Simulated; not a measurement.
**TlBr: how the settings move a relaxation**

Aim: see which settings change the result for TlBr, by how much, and at what cost.

Program: an electronic-structure code. Level of theory: reference: DFT, PBEsol, PAW with the program's default frozen-core files, scalar-relativistic; relaxation of cell and atoms. These are calculated values, not measurements.

## Step 1: Starting point

Symmetry: Fm-3m, No. 225, cubic system. The conventional cell has a = 6.684 Å, b = 6.684 Å, c = 6.684 Å, α = 90.00°, β = 90.00°, γ = 90.00°. Tl (site symmetry m-3m) is surrounded by 6 Br at 3.34 Å. Br (site symmetry m-3m) is surrounded by 6 Tl at 3.34 Å.

As a file:

```xyz
2
Lattice="0.0000 3.3420 3.3420 3.3420 0.0000 3.3420 3.3420 3.3420 0.0000" Properties=species:S:1:pos:R:3 pbc="T T T"
Tl    0.0000    0.0000    0.0000
Br    3.3420    3.3420    3.3420
```

## Step 2: Baseline

input.yaml

```yaml
crystal:
  lattice:
    - [0.0, 3.3420417635, 3.3420417635]
    - [3.3420417635, 0.0, 3.3420417635]
    - [3.3420417635, 3.3420417635, 0.0]
  atoms:
    - { symbol: Tl, position: [0.0, 0.0, 0.0] }
    - { symbol: Br, position: [0.5, 0.5, 0.5] }
kpoints:
  mp_grid: { grid: [10, 10, 10] }
scf:
  occupations: { method: fermi_dirac, width: 0.05 }
hamiltonian:
  xc: pbesol
  pseudopotentials: { kind: paw }
relax:
  f_tol: 0.002
  max_steps: 80
  cell: {}
output:
  forces: true
  stress: true
```

Launch:

```sh
dft run input.yaml --threads 1 --pin off --max-ram 3072MiB --backend cpu --events-out ev --progress --plain --runs-dir out
```

From the output:

```text
[...]
Basis set: ecut = 420 eV, 1459 PW (Γ), exchange–correlation on 64×64×64 points (8 copies of the dense FFT grid, shifted against one another)
[...]
k-points: 47 of 1000
[...]
SCF iter   1: F=—  HF=-14033.688868 eV  |F-HF|=—  |Δ(HF+E_count)|=         —  Δρ=1.83e-3  dr2=3.30e-3  ethr=1.77e-3  ⟨swp⟩=6.1  Hψ=3685  notcnv=0
preconditioner: auto → none  [insulator: Δε(μ)=2.021 eV  Ē_g=12.551 eV  σ=0.050 eV  W_gap=1.00  n_scr=14 (ndim 8)  ℏωp=19.2 eV  f_vac=0.061  D(μ)=0.00/eV (n_scr^D=0)  ε∞_Penn≈3.3]
SCF iter   2: F=—  HF=-14033.686307 eV  |F-HF|=—  |Δ(HF+E_count)|=   2.56e-3  Δρ=6.54e-4  dr2=4.73e-4  ethr=1.65e-5  ⟨swp⟩=2.0  Hψ=1682  notcnv=0
[...]
relax step   1: F+E_penalty+E_count = -14033.68640904 eV  Δ(F+E_penalty+E_count) = +0.000e0 eV  max|allowed force component| = 3.123e-30 eV/Å  Δτ_max = 0.0000 Å  P = -1.025 GPa  Ω = 74.656 Å³  (6 SCF iters, dr2 threshold 1.00e-7 eV, accepted)
[...]
Basis set: ecut = 420 eV, 1411 PW (Γ), exchange–correlation on 64×64×64 points (8 copies of the dense FFT grid, shifted against one another)
[...]
relax step   2: F+E_penalty+E_count = -14033.69787737 eV  Δ(F+E_penalty+E_count) = -1.147e-2 eV  max|allowed force component| = 7.100e-30 eV/Å  Δτ_max = 0.0000 Å  P = -0.484 GPa  Ω = 72.314 Å³  energy of the carried Pulay correction = +2.991e-4 eV  (5 SCF iter
[...]
Basis set: ecut = 420 eV, 1363 PW (Γ), exchange–correlation on 64×64×64 points (8 copies of the dense FFT grid, shifted against one another)
[...]
relax step   3: F+E_penalty+E_count = -14033.70081833 eV  Δ(F+E_penalty+E_count) = -2.941e-3 eV  max|allowed force component| = 6.081e-31 eV/Å  Δτ_max = 0.0000 Å  P = +0.066 GPa  Ω = 70.340 Å³  energy of the carried Pulay correction = +5.641e-4 eV  (5 SCF iter
[...]
relax step   4: F+E_penalty+E_count = -14033.70083157 eV  Δ(F+E_penalty+E_count) = -1.324e-5 eV  max|allowed force component| = 1.183e-30 eV/Å  Δτ_max = 0.0000 Å  P = -0.004 GPa  Ω = 70.571 Å³  energy of the carried Pulay correction = +5.323e-4 eV  (4 SCF iter
[...]
SCF iter   5: F=—  HF=-14033.700298 eV  |F-HF|=—  |Δ(HF+E_count)|=  3.82e-11  Δρ=4.16e-7  dr2=2.93e-11  ethr=2.98e-12  ⟨swp⟩=2.5  Hψ=1060  notcnv=0
SCF iter   6: F=-14033.700298 eV  HF=-14033.700298 eV  |F-HF|=1.27e-11  |Δ(HF+E_count)|=  7.28e-11  Δρ=4.94e-8  dr2=4.23e-13  ethr=1.00e-12  ⟨swp⟩=6.0  Hψ=2899  notcnv=0
[...]
relax step   5: F+E_penalty+E_count = -14033.70029819 eV  Δ(F+E_penalty+E_count) = +5.334e-4 eV  max|allowed force component| = 1.052e-30 eV/Å  Δτ_max = 0.0000 Å  P = -0.004 GPa  Ω = 70.571 Å³  stress off target by 4.14e-3 GPa  SCF on the basis re-selected at 
[...]
SCF converged after 6 iterations
Free energy (F): -14033.700298 eV
[...]
E sigma→0 (E₀):  -14033.700298 eV
Fermi energy:    5.168178 eV
[...]
  P = ⅓ Tr σ = -0.0041 GPa (-0.041 kbar)
--- Relaxed structure (4 steps of the walk, 4 accepted, 1 SCFs on fresh bases) ---
[...]
```

Run time: 6.4 s. Hardware: 1 thread of Intel Xeon 6975P-C (Granite Rapids), shared host; peak memory 0.41 GiB.

## Step 3: The same system, input altered

input.yaml, as its differences from that of step 2:

```diff
@@ -9,7 +9,7 @@
 kpoints:
-  mp_grid: { grid: [10, 10, 10] }
+  mp_grid: { grid: [6, 6, 6] }
 scf:
-  occupations: { method: fermi_dirac, width: 0.05 }
+  occupations: { method: fixed }
 hamiltonian:
-  xc: pbesol
+  xc: lda
   pseudopotentials: { kind: paw }
@@ -22 +22,5 @@
   stress: true
+  write_density: true
+  write_potential: true
+  elf: true
+  volumetric_format: npy
```

Launch:

```sh
dft run input.yaml --threads 1 --pin off --max-ram 3072MiB --backend cpu --events-out ev --progress --plain --runs-dir out
```

The program printed (excerpt; [...] marks lines left out):

```text
[...]
Pseudopotentials: kind: paw
Pseudopotential: Tl, paw, valence charge 13, recommended cutoff 420 eV (normal), Tl.paw
Pseudopotential: Br, paw, valence charge 7, recommended cutoff 420 eV (normal), Br.paw
Functional definition: SPW92
[...]
Crystal: 2 atoms, lattice volume = 74.656 Å³
Basis set: ecut = 420 eV, 1459 PW (Γ)
Bands: 14, of which v1, the nominal top of the filled ones, is band 10 counted from 1 (9 counted from 0)
Symmetry: 48 space group operations
Space group: Fm-3m (ITA 225), of the structure as read, at distance tolerance 4.2e-5 Å
k-points: 16 of 216
[...]
SCF iter   1: F=—  HF=-13841.825029 eV  |F-HF|=—  |Δ(HF+E_count)|=         —  Δρ=4.04e-3  dr2=1.21e-2  ethr=1.77e-3  ⟨swp⟩=5.1  Hψ=1044  notcnv=0  defer=17
[...]
relax step   1: F+E_penalty+E_count = -13841.81898088 eV  Δ(F+E_penalty+E_count) = +0.000e0 eV  max|allowed force component| = 2.712e-30 eV/Å  Δτ_max = 0.0000 Å  P = -2.346 GPa  Ω = 74.656 Å³  (6 SCF iters, dr2 threshold 1.00e-7 eV, accepted)
[...]
relax step   4: F+E_penalty+E_count = -13841.89006422 eV  Δ(F+E_penalty+E_count) = -8.685e-4 eV  max|allowed force component| = 7.231e-31 eV/Å  Δτ_max = 0.0000 Å  P = -0.035 GPa  Ω = 66.298 Å³  energy of the carried Pulay correction = +1.258e-3 eV  (5 SCF iters, dr2 threshold 2.00e-7 eV, accepted)
[...]
relax step   5: F+E_penalty+E_count = -13841.88886028 eV  Δ(F+E_penalty+E_count) = +1.204e-3 eV  max|allowed force component| = 4.898e-30 eV/Å  Δτ_max = 0.0000 Å  P = -0.039 GPa  Ω = 66.298 Å³  stress off target by 3.91e-2 GPa  SCF on the basis re-selected at this cell (its energy is not [...]
SCF converged after 6 iterations
Free energy (F): -13841.888860 eV
[...]
E sigma→0 (E₀):  -13841.888860 eV
Fermi energy:    4.875807 eV
[...]
--- Forces (eV/Å), atoms counted from 1 ---
  atom   1  Tl    -0.00000000     0.00000000    -0.00000000
  atom   2  Br     0.00000000    -0.00000000     0.00000000
[...]
--- Stress (GPa, compression-positive) ---
       -0.039069      -0.000000      -0.000000
       -0.000000      -0.039069       0.000000
       -0.000000       0.000000      -0.039069
  P = ⅓ Tr σ = -0.0391 GPa (-0.391 kbar)
--- Band table (eV; the first three rows and the last of 16) ---
  k-point 0: bands = ["-9.7074", "-5.3400", "-5.3400", "-5.3391", "-5.3391", "-5.3391", "0.2534", "2.6770", "2.6770", "2.6770", "11.0604", "11.0604", "11.0604", "12.5881"]
[...]
--- Relaxed structure (4 steps of the walk, 4 accepted, 1 SCFs on fresh bases) ---
  F+E_penalty+E_count = -13841.88886028 eV   max|allowed force component| = 4.898e-30 eV/Å   (the final SCF, on the basis selected at the relaxed cell)
  cell:  # Å, volume = 66.2978 Å³
    - [1.9107645123358472e-35, 3.21235078872606, 3.21235078872606]
    - [3.21235078872606, 4.21960496474166e-34, 3.21235078872606]
    - [3.21235078872606, 3.21235078872606, -5.573063160979553e-35]
  atoms:
    - { symbol: Tl, position: [3.6017090762786356e-36, -6.603133306385688e-36, -2.2210539302995804e-35] }
    - { symbol: Br, position: [0.5, 0.5, 0.5] }
```

It took 3 s on 1 thread of Intel Xeon 6975P-C (Granite Rapids), shared host; peak memory 0.36 GiB.

## Step 4: Checking the result

The program finished normally. Convergence says nothing about whether the input makes sense.

Fixed occupations are right only where a gap separates filled from empty bands at every k-point. This system has one (1.50 eV on the mesh), so they are sound here.

The occupations need no remedy; a run with other occupations serves as a check.

A change of functional puts the total energy on another scale; the gap on the mesh goes from 1.84 to 1.50 eV and the final volume goes from 70.57 to 66.30 Å³. The k-point mesh and smearing changed too.

## Step 5: Side by side

```csv
run,ending,energy change,pressure (GPa),gap (eV),force (eV/Å),cycles,time
reference,converged,-,0.0,1.84,0.00,26,6.4 s
"1: mp_grid.grid [6, 6, 6], occupations.method fixed, xc lda",converged,not comparable,0.0,1.50,0.00,27,3 s
```

Times don't compare one to one where runs were asked for different outputs or read a saved state (see the inputs); cycles may leave out searches for a lower state.

What this shows: Total energies don't compare across a change of functional; the gap on the mesh goes from 1.84 to 1.50 eV and the final volume goes from 70.57 to 66.30 Å³. The k-point mesh and smearing changed too. The gap of the reference lacks spin-orbit coupling, though the cell holds Tl.

These are semilocal Kohn-Sham gaps, which aren't the measured quantity. Such gaps usually fall short of the measured ones; spin-orbit coupling, left out here, narrows gaps with Tl, so the two errors partly cancel.
